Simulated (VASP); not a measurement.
# AgO (C2/c) in VASP: a series of runs, part 2 of 2

VASP 6.6.1. Earlier steps stand in the parts before.

## Step 3: Relaxation of cell and atoms, PBEsol

Contents of INCAR:

```
PREC = Accurate
ENCUT = 300
EDIFF = 1E-7
ISMEAR = 0
SIGMA = 0.1
LREAL = F
LASPH = T
NELM = 100
ALGO = Normal
ISIF = 3
LWAVE = F
LCHARG = F
GGA = PS
IBRION = 2
NSW = 90
EDIFFG = -0.005
```

Contents of KPOINTS:

```
regular mesh
0
Gamma
  14 14 8
```

Contents of POSCAR:

```
AgO
1.0
    2.3755907500     -2.1783877000      0.0000000000
    2.3755907500      2.1783877000      0.0000000000
   -0.0628070800      0.0000000000      5.5756648500
Ag O
2 2
Direct
    0.0000000000      0.5000000000      0.5000000000
    0.5000000000      0.0000000000      0.0000000000
    0.0035848100      0.9964151900      0.2500000000
    0.9964151900      0.0035848100      0.7500000000
```

Potentials or basis: VASP PAW PBE potentials, release 64 (Ag, O).

Launch:

```sh
$ cat potpaw_PBE.64/Ag/POTCAR potpaw_PBE.64/O/POTCAR > POTCAR
$ mpirun -np 1 vasp_std > vasp.out
```

OUTCAR:

```text
PREC = Accurate
   ENCUT = 300
   EDIFF = 1E-7
   ISMEAR = 0
   LREAL = F
   LASPH = T
   NELM = 100
   ISIF = 3
   GGA = PS
   IBRION = 2
   NSW = 90
   EDIFFG = -0.005

 ion  position               nearest neighbor table
   1  0.000  0.500  0.500-   4 2.13   3 2.13   4 2.13   3 2.13   2 3.54   2 3.54   2 3.54   2 3.54

   2  0.500  0.000  0.000-   3 2.13   4 2.13   4 2.13   3 2.13   1 3.54   1 3.54   1 3.54   1 3.54

   3  0.004  0.996  0.250-   1 2.13   2 2.13   2 2.13   1 2.13
   4  0.996  0.004  0.750-   2 2.13   1 2.13   2 2.13   1 2.13

  LATTYP: Found a base centered monoclinic cell.
 ALAT       =     4.7511815000
 B/A-ratio  =     0.9169877850
 C/A-ratio  =     1.1736067300
 COS(beta)  =    -0.0112637860

  Lattice vectors:

 A1 = (   2.3755907500,  -2.1783877000,   0.0000000000)
 A2 = (   2.3755907500,   2.1783877000,   0.0000000000)
 A3 = (  -0.0628070800,   0.0000000000,   5.5756648500)

Analysis of symmetry for initial positions (statically):
=====================================================================
 Subroutine PRICEL returns:
 Original cell was already a primitive cell.

 Routine SETGRP: Setting up the symmetry group for a
 base centered monoclinic supercell.

 Subroutine GETGRP returns: Found  4 space group operations
 (whereof  2 operations were pure point group operations)
 out of a pool of  4 trial point group operations.

The static configuration has the point symmetry S_2 .
 The point group associated with its full space group is C_2h.

Analysis of symmetry for dynamics (positions and initial velocities):
=====================================================================
 Subroutine PRICEL returns:
 Original cell was already a primitive cell.

 Routine SETGRP: Setting up the symmetry group for a
 base centered monoclinic supercell.

 Subroutine GETGRP returns: Found  4 space group operations
 (whereof  2 operations were pure point group operations)
 out of a pool of  4 trial point group operations.

The dynamic configuration has the point symmetry S_2 .
 The point group associated with its full space group is C_2h.

 Subroutine INISYM returns: Found  4 space group operations
 (whereof  2 operations are pure point group operations),
 and found     1 'primitive' translations

----------------------------------------------------------------------------------------

                                     Primitive cell

  volume of cell :      57.7077

  direct lattice vectors                    reciprocal lattice vectors
     2.375590750 -2.178387700  0.000000000     0.210473963 -0.229527554  0.002370884
     2.375590750  2.178387700  0.000000000     0.210473963  0.229527554  0.002370884
    -0.062807080  0.000000000  5.575664850     0.000000000  0.000000000  0.179350809

  length of vectors
     3.223166825  3.223166825  5.576018584     0.311428657  0.311428657  0.179350809

  position of ions in fractional coordinates (direct lattice)
     0.000000000  0.500000000  0.500000000
     0.500000000  0.000000000  0.000000000
     0.003584810  0.996415190  0.250000000
     0.996415190  0.003584810  0.750000000

  ion indices of the primitive-cell ions
   primitive index   ion index
                 1           1
                 2           2
                 3           3
                 4           4

----------------------------------------------------------------------------------------

[... 64 lines left out ...]
   LNONCOLLINEAR =      F non collinear calculations
   LSORBIT =      F    spin-orbit coupling
   LASPH  =      T    aspherical Exc in radial PAW
   ENCUT  =  300.0 eV  22.05 Ry    4.70 a.u.   4.55  4.55  7.87*2*pi/ulx,y,z
   NELM   =    100;   NELMIN=  2; NELMDL= -5     # of ELM steps
   EDIFF  = 0.1E-06   stopping-criterion for ELM
   LREAL  =      F    real-space projection
   EDIFFG = -.5E-02   stopping-criterion for IOM
   NSW    =     90    number of steps for IOM
   IBRION =      2    ionic relax: 0-MD 1-quasi-New 2-CG
   NFREE  =      1    steps in history (QN), initial steepest desc. (CG)
   ISIF   =      3    stress and relaxation
   ISYM   =      2    0-nonsym 1-usesym 2-fastsym
   POTIM  = 0.5000    time-step for ionic-motion
   TEBEG  =    0.0;   TEEND  =   0.0 temperature during run
   PSTRESS=    0.0 pullay stress
   NELECT =      34.0000    total number of electrons
   NUPDOWN=      -1.0000    fix difference up-down
   EMIN   =  10.00;   EMAX   =-10.00  energy-range for DOS
   EFERMI =   0.00;   METHOD = LEGACY
   ISMEAR =     0;   SIGMA  =   0.10  broadening in eV -4-tet -1-fermi 0-gaus
   EFERMI_NEDOS =   21; number of points for ismear=-14 and -15
   IALGO  =     38    algorithm
   IMIX   =      4    mixing-type and parameters
     AMIX     =   0.40;   BMIX     =  1.00
     AMIX_MAG =   1.60;   BMIX_MAG =  1.00
  volume/ion in A,a.u.               =      14.43        97.36
  Fermi-wavevector in a.u.,A,eV,Ry     =   1.372429  2.593515 25.627420  1.883562
  Thomas-Fermi vector in A             =   2.498037
   LORBIT       =      0    0 simple, 1 ext, 2 COOP (PROOUT), +10 PAW based schemes
   GGA     = PS    functional components
   LHFCALC =     F    Hartree Fock is set to
   AEXX    =    0.0000 exact exchange contribution
   IVDW    =     0    specifies the selected vdW correction
   LEPSILON=     F    determine dielectric tensor
   LRPA    =     F    only Hartree local field effects (RPA)
 conjugate gradient relaxation of ions
 non-spin polarized calculation
 Gauss-broadening in eV      SIGMA  =   0.10
  energy-cutoff  :      300.00
  volume of cell :       57.71
 maximum number of plane-waves:       700
   NGX =  9   NGY =  9   NGZ = 15

--------------------------------------- Ionic step        1  -------------------------------------------

 number of electron      33.9999989 magnetization

 Free energy of the ion-electron system (eV)
  ---------------------------------------------------
  ext. energy  EPLUGINS =         0.00000000
  ---------------------------------------------------
  free energy    TOTEN  =       -17.78302192 eV

  energy without entropy =      -17.77240352  energy(sigma->0) =      -17.77771272

------------------------ aborting loop because EDIFF is reached ----------------------------------------

  FORCE on cell =-STRESS in cart. coord.  units (eV):
  Direction    XX          YY          ZZ          XY          YZ          ZX
  --------------------------------------------------------------------------------------
  -------------------------------------------------------------------------------------
  Total      -10.3192795    -10.1637813    -10.9585752      0.0000000      0.0000000      0.0209738
  in kB     -286.5012369   -282.1840325   -304.2504401      0.0000000      0.0000000      0.5823098
  external PRESSURE =    -290.9785698 kB  Pullay stress =       0.0000000 kB
[... 25 lines left out ...]
--------------------------------------- Ionic step        2  -------------------------------------------

 number of electron      34.0000027 magnetization

 E-fermi :  12.0782     XC(G=0): -13.5739

 val. band max:       12.0713360977   @ k =  -0.1429  -0.1429   0.2500
 cond. band min:      12.0790999093   @ k =   0.0000   0.0000   0.3750
 fundamental gap:      0.0077638116
 Fermi energy:        12.0782260135

 k-point     1 :       0.0000    0.0000    0.0000
  band No.  band energies     occupation
      1     -11.5858      2.00000
      2      -9.2714      2.00000
      3      -1.1610      2.00000
      4       1.0358      2.00000
      5       1.3867      2.00000
      6       3.4493      2.00000
[... 636 lines left out ...]
  FREE ENERGIE OF THE ION-ELECTRON SYSTEM (eV)
  ---------------------------------------------------
  free  energy   TOTEN  =       -18.4747899783 eV

  energy  without entropy=      -18.4644061476  energy(sigma->0) =      -18.46959806

[... ionic steps 4 to 28 ...]

--------------------------------------- Ionic step       29  -------------------------------------------

 number of electron      34.0000032 magnetization

------------------------ aborting loop because EDIFF is reached ----------------------------------------
[... 71 lines left out ...]
--------------------------------------- Ionic step       31  -------------------------------------------

 number of electron      34.0000033 magnetization

 Free energy of the ion-electron system (eV)
  ---------------------------------------------------
  ext. energy  EPLUGINS =         0.00000000
  ---------------------------------------------------
  free energy    TOTEN  =       -18.51228993 eV

  energy without entropy =      -18.50214690  energy(sigma->0) =      -18.50721842

 E-fermi :   6.8696     XC(G=0): -11.9753

 val. band max:        6.8655776396   @ k =   0.5000   0.0714   0.1250
 cond. band min:       6.8700894318   @ k =   0.2143   0.0714   0.1250
 fundamental gap:      0.0045117922
 Fermi energy:         6.8696320160

 k-point     1 :       0.0000    0.0000    0.0000
  band No.  band energies     occupation
      1     -13.1620      2.00000
      2     -12.0186      2.00000
      3      -2.2227      2.00000
      4      -0.5645      2.00000
      5      -0.2519      2.00000
      6       1.1776      2.00000
[... 598 lines left out ...]
  FREE ENERGIE OF THE ION-ELECTRON SYSTEM (eV)
  ---------------------------------------------------
  free  energy   TOTEN  =       -18.5122899336 eV

  energy  without entropy=      -18.5021468968  energy(sigma->0) =      -18.50721842

 reached required accuracy - stopping structural energy minimisation
```

OSZICAR:

```text
N       E                     dE             d eps       ncg     rms          rms(c)
DAV:   1     0.165642667049E+03    0.16564E+03   -0.13568E+04 18139   0.103E+03
DAV:   2    -0.123711552660E+02   -0.17801E+03   -0.17006E+03 20578   0.280E+02
[... 267 lines left out ...]
  30 F= -.18512290E+02 E0= -.18507218E+02  d E =-.154157E-04
       N       E                     dE             d eps       ncg     rms          rms(c)
DAV:   1    -0.185122923564E+02   -0.24100E-05   -0.64336E-05 18083   0.736E-02    0.104E-02
DAV:   2    -0.185122900008E+02    0.23557E-05   -0.59309E-06 18558   0.253E-02    0.505E-03
DAV:   3    -0.185122898773E+02    0.12344E-06   -0.41624E-07 18097   0.472E-03    0.305E-03
DAV:   4    -0.185122899336E+02   -0.56269E-07   -0.38381E-08  9144   0.263E-03
  31 F= -.18512290E+02 E0= -.18507218E+02  d E =-.154231E-04
```

It took 27 min on 1 thread of Intel Xeon 6975P-C (Granite Rapids), shared host; peak memory 0.34 GiB.

The run converged, but a check on its numbers failed (symmetry, net force, bounds or a known fault of this set-up), so they aren't taken as properties of the crystal.

Caveat: the cutoff lies under the usual one of these potentials, so the numbers hold a large basis-set error; the PAW data sets were made with another functional, which shifts forces and pressure a little.

## Step 4: Relaxation of cell and atoms, PBEsol

INCAR: that of step 3 with these lines changed.

```diff
@@ -1,3 +1,3 @@
 PREC = Accurate
-ENCUT = 300
+ENCUT = 600
 EDIFF = 1E-7
```

Contents of KPOINTS:

```
regular mesh
0
Gamma
  6 6 4
```

POSCAR is that of step 3.

Launch:

```sh
$ cat potpaw_PBE.64/Ag/POTCAR potpaw_PBE.64/O/POTCAR > POTCAR
$ mpirun -np 1 vasp_std > vasp.out
```

Run time: 9.7 min. Hardware: 1 thread of Intel Xeon 6975P-C (Granite Rapids), shared host; peak memory 0.23 GiB.

Results (log left out):

- Free energy: -17.5650 eV
- Relaxed volume: 14.22 Å³/atom
- Relaxed cell: a = 3.216 Å, b = 3.216 Å, c = 5.501 Å, α = 89.96°, β = 89.96°, γ = 89.76°
- Space group after relaxing (to 0.05 Å): P4_2/mmc (No. 131)
- Energy gained by relaxing: 3.2 meV/atom
- Ionic steps: 19
- Pressure after relaxing: 0.0 GPa
- Band gap on the k mesh: none (metal or under the smearing width)

Step by step:
```
step  energy change (eV)  largest force (eV/Å)  pressure (GPa)  volume (Å³)
   1              0.0000                0.0103           -2.47        57.71
   2             -0.0053                0.0036            1.88        55.87
   3             -0.0096                0.0062            0.07        56.59
   4             -0.0098                0.0063            0.04        56.62
   5             -0.0101                0.0063            0.03        56.68
   6             -0.0104                0.0064           -0.03        56.80
   7             -0.0106                0.0051            0.02        56.79
   8             -0.0112                0.0009            0.15        56.79
   9             -0.0120                0.0077            0.37        56.75
  10             -0.0121                0.0074            0.27        56.80
  11             -0.0124                0.0061           -0.03        56.93
  12             -0.0124                0.0057           -0.15        56.98
  13             -0.0124                0.0041           -0.14        56.98
  14             -0.0125                0.0008           -0.14        56.97
  15             -0.0126                0.0105           -0.14        56.95
  16             -0.0126                0.0062            0.07        56.86
  17             -0.0126                0.0070            0.02        56.87
  18             -0.0126                0.0068            0.03        56.87
  19             -0.0126                0.0018            0.02        56.88
```

Final structure:
```cif
data_structure
_symmetry_space_group_name_H-M 'P 1'
_symmetry_Int_Tables_number 1
_cell_length_a 3.2156
_cell_length_b 3.2156
_cell_length_c 5.5009
_cell_angle_alpha 89.964
_cell_angle_beta 89.964
_cell_angle_gamma 89.765
_cell_volume 56.88
loop_
_atom_site_label
_atom_site_type_symbol
_atom_site_fract_x
_atom_site_fract_y
_atom_site_fract_z
_atom_site_occupancy
Ag1 Ag 0.00000 0.50000 0.50000 1
Ag2 Ag 0.50000 0.00000 0.00000 1
O1 O 0.99984 0.00016 0.25000 1
O2 O 0.00016 0.99984 0.75000 1
```

Levels at points of the mesh, in eV from the Fermi level:
| k point | band 15 | band 16 | band 17 | band 18 | band 19 | band 20 |
| --- | --- | --- | --- | --- | --- | --- |
| (0.00, 0.00, 0.00) | -2.57 | -2.17 | 0.70 | 0.73 | 0.74 | 4.91 |
| (0.50, 0.00, 0.00) | -2.04 | -1.93 | 0.02 | 0.47 | 3.84 | 5.06 |
| (0.50, 0.50, 0.00) | -2.39 | -1.52 | -1.52 | 1.06 | 2.29 | 7.01 |
| (0.00, 0.00, 0.50) | -2.03 | -2.03 | 0.17 | 0.17 | 2.88 | 2.88 |
| (0.50, 0.00, 0.50) | -2.75 | -2.61 | -0.25 | 0.77 | 3.80 | 5.44 |
| (0.50, 0.50, 0.50) | -1.87 | -1.87 | -0.71 | -0.71 | 4.18 | 4.18 |

Caveat: the PAW data sets were made with another functional, which shifts forces and pressure a little.

## Step 5: Single point, PBEsol

Contents of INCAR:

```
  PREC = Accurate
  ENCUT = 520
  EDIFF = 1E-6
  ISMEAR = 0
  SIGMA = 0.1
  LREAL = False
  LASPH = True
  NELM = 100
  ALGO = Normal
  ISIF = 2
  LWAVE = False
  LCHARG = True
  GGA = PS
  LELF = True
  LVHAR = True
```

Contents of KPOINTS:

```
regular mesh
0
Gamma
  14 14 8
```

POSCAR is that of step 4.

Launch:

```sh
$ cat potpaw_PBE.64/Ag/POTCAR potpaw_PBE.64/O/POTCAR > POTCAR
$ mpirun -np 1 vasp_std > vasp.out
```

It took 4.4 min on 1 thread of Intel Xeon 6975P-C (Granite Rapids), shared host; peak memory 0.52 GiB.

It converged, with:

* Free energy: -17.5409 eV
* Pressure: -2.4 GPa
* Largest force: 0.007 eV/Å
* Band gap on the k mesh: none (metal or under the smearing width)

Forces in eV/Å, atoms in the order of the input:
```
Ag   0.000  0.000  0.000
Ag   0.000  0.000  0.000
O    0.000  0.007  0.000
O    0.000 -0.007  0.000
```

Stress tensor (GPa, compression positive):
```
-2.12  0.00  0.06
 0.00 -1.48  0.00
 0.06  0.00 -3.60
```

Levels at points of the mesh, in eV from the Fermi level:
```csv
k point,band 13,band 14,band 15,band 16,band 17,band 18,band 19,band 20,band 21
"(0.00, 0.00, 0.00)",-3.18,-3.16,-2.48,-2.12,0.62,0.72,0.85,5.00,6.72
"(0.50, 0.00, 0.00)",-3.03,-2.31,-1.96,-1.84,0.07,0.48,3.90,5.05,5.31
"(0.50, 0.50, 0.00)",-3.31,-3.27,-2.35,-1.47,-1.39,1.10,2.52,7.06,8.97
"(0.00, 0.00, 0.50)",-2.72,-2.72,-1.92,-1.92,0.20,0.20,2.89,2.89,10.57
"(0.50, 0.00, 0.50)",-3.33,-2.81,-2.68,-2.47,-0.20,0.76,3.92,5.46,6.61
"(0.50, 0.50, 0.50)",-2.25,-2.25,-1.78,-1.78,-0.65,-0.65,4.33,4.33,8.95
```

Caveat: the PAW data sets were made with another functional, which shifts forces and pressure a little.

## Step 6: Relaxation of cell and atoms, PBEsol

Contents of INCAR:

```
PREC = Accurate
ENCUT = 580
EDIFF = 1E-7
ISMEAR = 0
SIGMA = 0.1
LREAL = F
LASPH = T
NELM = 100
ALGO = Normal
ISIF = 3
LWAVE = F
LCHARG = F
GGA = PS
IBRION = 2
NSW = 90
EDIFFG = -0.005
```

KPOINTS is that of step 5.

POSCAR is that of step 5.

Potentials or basis: VASP PAW PBE potentials, release 64 (Ag, O).

Launch:

```sh
$ cat potpaw_PBE.64/Ag/POTCAR potpaw_PBE.64/O/POTCAR > POTCAR
$ mpirun -np 1 vasp_std > vasp.out
```

It took 64 min on 1 thread of Intel Xeon 6975P-C (Granite Rapids), shared host; peak memory 0.69 GiB.

The run converged. Its results:

```
Free energy                            : -17.5571 eV
Relaxed volume                         : 14.25 Å³/atom
Relaxed cell                           : a = 3.228 Å, b = 3.228 Å, c = 5.472 Å, α = 90.12°, β = 90.12°, γ = 90.31°
Space group after relaxing (to 0.05 Å) : P4_2/mmc (No. 131)
Energy gained by relaxing              : 3.7 meV/atom
Ionic steps                            : 26
Pressure after relaxing                : 0.0 GPa
Band gap on the k mesh                 : none (metal or under the smearing width)
```

Forces on the atoms (eV/Å):
```
Ag   0.000  0.000  0.000
Ag   0.000  0.000  0.000
O    0.000  0.003  0.000
O    0.000 -0.003  0.000
```

Step by step:
```csv
step,energy change (eV),largest force (eV/Å),pressure (GPa),volume (Å³)
1,0.0000,0.0073,-2.40,57.71
2,-0.0058,0.0015,1.86,55.92
3,-0.0097,0.0037,0.11,56.60
4,-0.0097,0.0036,0.21,56.58
5,-0.0104,0.0043,0.17,56.63
6,-0.0116,0.0065,0.10,56.79
7,-0.0117,0.0076,0.06,56.87
8,-0.0120,0.0041,-0.14,56.97
9,-0.0121,0.0002,-0.39,57.09
10,-0.0122,0.0008,-0.38,57.08
11,-0.0124,0.0026,-0.34,57.07
12,-0.0128,0.0063,-0.27,57.05
13,-0.0134,0.0139,-0.14,57.01
14,-0.0141,0.0296,0.11,56.92
15,-0.0141,0.0350,0.20,56.88
16,-0.0145,0.0198,-0.01,56.98
17,-0.0146,0.0095,-0.15,57.04
18,-0.0147,0.0031,0.04,56.97
19,-0.0147,0.0029,0.04,56.97
20,-0.0147,0.0025,0.04,56.97
21,-0.0147,0.0031,0.00,56.99
22,-0.0147,0.0035,-0.02,57.00
23,-0.0147,0.0045,-0.07,57.03
24,-0.0147,0.0041,-0.05,57.02
25,-0.0147,0.0021,0.05,56.99
26,-0.0147,0.0029,0.01,57.00
```

Final structure:
```
Ag O
1.0
     2.27604   -2.28845    0.00913
     2.27604    2.28845    0.00913
    -0.03860    0.00000    5.47193
Ag O
2 2
Cartesian
  1.1187 1.1442 2.7405
  1.1380 -1.1442 0.0046
  2.2664 2.2840 1.3771
  2.2471 -2.2840 4.1131
```

Levels at points of the mesh, in eV from the Fermi level:
| k point | band 15 | band 16 | band 17 | band 18 | band 19 | band 20 |
| --- | --- | --- | --- | --- | --- | --- |
| (0.00, 0.00, 0.00) | -2.47 | -2.10 | 0.73 | 0.77 | 0.78 | 4.94 |
| (0.50, 0.00, 0.00) | -2.01 | -1.91 | 0.06 | 0.52 | 3.90 | 5.07 |
| (0.50, 0.50, 0.00) | -2.36 | -1.51 | -1.50 | 1.08 | 2.28 | 7.06 |
| (0.00, 0.00, 0.50) | -2.02 | -2.02 | 0.21 | 0.21 | 2.91 | 2.91 |
| (0.50, 0.00, 0.50) | -2.72 | -2.59 | -0.24 | 0.81 | 3.83 | 5.46 |
| (0.50, 0.50, 0.50) | -1.87 | -1.87 | -0.69 | -0.69 | 4.19 | 4.19 |

Caveat: the PAW data sets were made with another functional, which shifts forces and pressure a little.

## Step 7: Overview

```csv
task,level,cell,k mesh,cutoff (eV),gap on the mesh (eV),pressure (GPa),relaxed volume (Å³/atom)
relaxation of cell and atoms,PBE+D3(BJ),relaxed,14 × 14 × 8,600,none,0.0,14.63
relaxation of cell and atoms,PBEsol,relaxed,6 × 6 × 4,600,none,0.0,14.22
single point,PBEsol,as given,14 × 14 × 8,520,none,-2.4,-
relaxation of cell and atoms,PBEsol,relaxed,14 × 14 × 8,580,none,0.0,14.25
```

Alike in all rows: potentials or basis VASP PAW PBE potentials, release 64 (Ag, O); no spin polarisation; smearing gaussian 0.1 eV.

Caveats: the PAW data sets were made with another functional, which shifts forces and pressure a little (some runs); pairwise dispersion overbinds metals, which lowers pressure and volume (some runs).

Absolute energies hang on the potentials; compare differences alone.
